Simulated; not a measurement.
A run of the program:

The input input.yaml:

```yaml
crystal:
  lattice:
    - [0.0, 3.0125, 3.0125]
    - [3.0125, 0.0, 3.0125]
    - [3.0125, 3.0125, 0.0]
  atoms:
    - { symbol: La, position: [0.0, 0.0, 0.0] }
    - { symbol: P, position: [0.5, 0.5, 0.5] }
kpoints:
  mp_grid: { grid: [6, 6, 6] }
scf:
  occupations: { method: fermi_dirac, width: 0.05 }
hamiltonian:
  xc: pbe0
  pseudopotentials: { kind: all_electron, datasets: crystal }
output:
  forces: true
  stress: true
```

Potentials or basis: all-electron PAW datasets made for the crystal.

Launch:

```console
$ dft run input.yaml --threads 2 --pin off --max-ram 8192MiB --backend cpu --events-out ev --progress --plain --runs-dir out
```

Hardware: 2 threads of Arm Neoverse V1 (shared host).

**Question.** How long does it take, and how much memory?

**Answer.** Wall time 110 s on 2 threads of Arm Neoverse V1, with other jobs on the host, peak memory 0.97 GiB. Counts: scf iterations 13, plane waves 609, k points 16, bands 18.
